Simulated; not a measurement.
A plane-wave DFT run (scalar-relativistic PAW potentials unless the input names others): input and command.

```yaml
crystal:
  lattice:
    - [0.0, 2.2742384873, 2.24012491]
    - [2.2742384873, 0.0, 2.24012491]
    - [2.2742384873, 2.2742384873, 0.0]
  atoms:
    - { symbol: Ga, position: [0.0, 0.0, 0.0] }
    - { symbol: "N", position: [0.75, 0.75, 0.75] }
basis:
  ecutwfc: 420
kpoints:
  mp_grid: { grid: [1, 1, 1] }
hamiltonian:
  xc: pbe
scf:
  occupations: { method: gaussian, width: 0.05 }
  max_iter: 60
output:
  forces: true
  eigenvalues: true
  stress: true
```

```bash
dft run input.yaml --threads 1 --pin off --max-ram 2560MiB --backend cpu --events-out ev --progress --plain --runs-dir out
```

Abridged log:
```
Pseudopotentials: kind: paw
Pseudopotential: Ga, paw, valence charge 13, recommended cutoff 420 eV (normal)
Pseudopotential: N, paw, valence charge 5, recommended cutoff 420 eV (normal)
Functional definition: PBE
Crystal: 2 atoms, lattice volume = 23.173 Å³
Basis set: ecut = 420 eV, 459 PW (Γ), exchange–correlation on 48×48×48 points (8 copies of the dense FFT grid, shifted against one another)
Bands: 13, of which v1, the nominal top of the filled ones, is band 9 counted from 1 (8 counted from 0)
Symmetry: 8 space group operations
Space group: I-4m2 (ITA 119), of the structure as read, at distance tolerance 2.9e-5 Å
k-points: 1
Initial density: superposition of atomic densities (neutral atoms: chi_scale 0, normalization atom), corrected by the library's trained network
Initial wavefunctions: pseudopotential atomic-orbital guess
Functional: x = pbe(κ = 0.804, μ = 0.21951497), c = pbe(β = 0.06672455)
SCF iter   1: F=—  HF=-4154.119771 eV  |F-HF|=—  |Δ(HF+E_count)|=         —  Δρ=1.76e-1  dr2=7.48e0  ethr=1.77e-3  ⟨swp⟩=5.0  Hψ=62  notcnv=0
SCF iter   2: F=—  HF=-4151.800563 eV  |F-HF|=—  |Δ(HF+E_count)|=    2.32e0  Δρ=7.67e-2  dr2=7.85e-1  ethr=1.77e-3  ⟨swp⟩=3.0  Hψ=35  notcnv=0
SCF iter   3: F=—  HF=-4151.628678 eV  |F-HF|=—  |Δ(HF+E_count)|=   1.72e-1  Δρ=2.53e-2  dr2=6.95e-2  ethr=1.77e-3  ⟨swp⟩=2.0  Hψ=26  notcnv=0
SCF iter   4: F=—  HF=-4151.656095 eV  |F-HF|=—  |Δ(HF+E_count)|=   2.74e-2  Δρ=7.81e-3  dr2=8.18e-3  ethr=3.86e-4  ⟨swp⟩=2.0  Hψ=23  notcnv=0
SCF iter   5: F=—  HF=-4151.649746 eV  |F-HF|=—  |Δ(HF+E_count)|=   6.35e-3  Δρ=2.67e-3  dr2=1.02e-3  ethr=4.54e-5  ⟨swp⟩=2.0  Hψ=26  notcnv=0
SCF iter   6: F=—  HF=-4151.649549 eV  |F-HF|=—  |Δ(HF+E_count)|=   1.97e-4  Δρ=1.25e-3  dr2=2.07e-4  ethr=5.68e-6  ⟨swp⟩=1.0  Hψ=13  notcnv=0
SCF iter   7: F=—  HF=-4151.649500 eV  |F-HF|=—  |Δ(HF+E_count)|=   4.95e-5  Δρ=2.71e-4  dr2=1.08e-5  ethr=1.15e-6  ⟨swp⟩=2.0  Hψ=22  notcnv=0
SCF iter   8: F=—  HF=-4151.649498 eV  |F-HF|=—  |Δ(HF+E_count)|=   1.25e-6  Δρ=1.26e-4  dr2=2.21e-6  ethr=6.03e-8  ⟨swp⟩=2.0  Hψ=22  notcnv=0
SCF iter   9: F=-4151.649498 eV  HF=-4151.649498 eV  |F-HF|=1.59e-8  |Δ(HF+E_count)|=   1.91e-7  Δρ=2.66e-5  dr2=9.93e-8  ethr=5.56e-10  ⟨swp⟩=2.0  Hψ=48  notcnv=0
SCF 1 converged in 9 iterations: F = -4151.649498 eV  dr2 = 9.93e-8
SCF converged after 9 iterations
Free energy (F): -4151.649498 eV
Harris-Foulkes:  -4151.649498 eV  (|F-HF|=1.59e-8)
Internal energy: -4151.649498 eV  (E = F + TS)
E sigma→0 (E₀):  -4151.649498 eV
Fermi energy:    12.775134 eV
--- Forces (eV/Å), atoms counted from 1 ---
  atom   1  Ga     0.00000000     0.00000000     0.00000000
  atom   2  N      0.00000000     0.00000000     0.00000000
--- Stress (GPa, compression-positive) ---
       59.679663       0.000000       0.000000
        0.000000      59.679663       0.000000
        0.000000       0.000000      57.258206
  P = ⅓ Tr σ = 58.8725 GPa (588.725 kbar)
```

What should be changed?

The fault is one k-point for a small cell (kpoints.mp_grid.grid: [10, 10, 10] → [1, 1, 1], the first being the value of the sound run). Setting it back cures it. The run converged all the same, with an energy at zero smearing 8.1 eV/atom above the reference's, pressure 58.87 GPa, largest force 0.000 eV/Å, gap on the mesh 0.42 eV, so convergence alone doesn't show that an input is right. A reference run from the same start on usual settings converged with pressure 2.68 GPa, largest force 0.000 eV/Å, gap on the mesh 1.59 eV.

The run took 0.31 s on 1 thread of Intel(R) Xeon(R) 6975P-C (Granite Rapids), with other jobs on the host, peak memory 0.3 GiB.